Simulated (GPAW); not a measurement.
Runs of GPAW 26.7.0 on TaS2. The structure is hexagonal, space group P6_3/mmc (No. 194). The conventional cell has a = 3.339 Å, b = 3.339 Å, c = 12.551 Å, α = 90.00°, β = 90.00°, γ = 120.00°. Ta (site symmetry -6m2) has 6 S at 2.47 Å as nearest neighbours. S (site symmetry 3m) is surrounded by 3 Ta at 2.47 Å. The cell is a database's computed one.

```csv
task,level,potentials or basis,spin,cell,optimizer,fmax,max steps,target pressure,band path,gap on the mesh (eV),pressure (GPa),relaxed volume (Å³/atom)
relaxation of cell and atoms,RPBE+D3(BJ),"the program's PAW data sets (release 1.2.1) made for this functional, pw",off,relaxed to 1 GPa,BFGS,0.01 eV/Å,60,1 GPa,-,none,1.0,-
relaxation of cell and atoms,PBEsol+D4,"PAW data sets generated in the run's folder for this functional, pw",off,relaxed,BFGS,0.02 eV/Å,40,-,-,none,-0.1,17.89
relaxation of cell and atoms,RPBE+D4,"the program's PAW data sets (release 1.2.1) made for this functional, pw",off,relaxed,BFGS,0.02 eV/Å,100,-,-,none,0.0,(a)
band structure,M06-L,"GPAW PAW data sets (gpaw-data 1.2.1), pw","SOC, no magnetisation",as given,-,-,-,-,"GMKGALHA,LM,KH",-,-0.6,-
```

Alike in all rows: k mesh 6 × 6 × 2; cutoff (eV) 600; smearing fermi-dirac 0.05 eV; the mesh is coarse, so values aren't converged.

Task: Estimate the missing entries.

Result: (a) 18.16.

Caveats: all runs use coarse meshes; the real-space grid changes only in steps as the cell moves (some runs); the volume moved by over 15 % at a fixed basis, so the end points are rough (some runs); spin-orbit coupling was added after a scalar SCF, so levels and gaps hold it while energy, forces, pressure and moments don't (some runs); this program's spin-orbit splittings come out too wide for heavy elements (some runs); the PAW data sets were made with another functional, which shifts forces and pressure a little (some runs).

A k mesh can miss the band edges, and rows without SOC leave out spin-orbit coupling on Ta.

A gap of «none» marks a metal or a gap under the smearing width.

Wall times with 6 atoms in the input: RPBE+D3(BJ) cell relaxation, 5.5 min; M06-L band structure, 6.8 min; PBEsol+D4 cell relaxation, 9 min; RPBE+D4 cell relaxation, 16 min. They ran on one thread of various AMD EPYC and Intel Xeon processors. This isn't a like-for-like benchmark. The hosts were shared with other jobs.
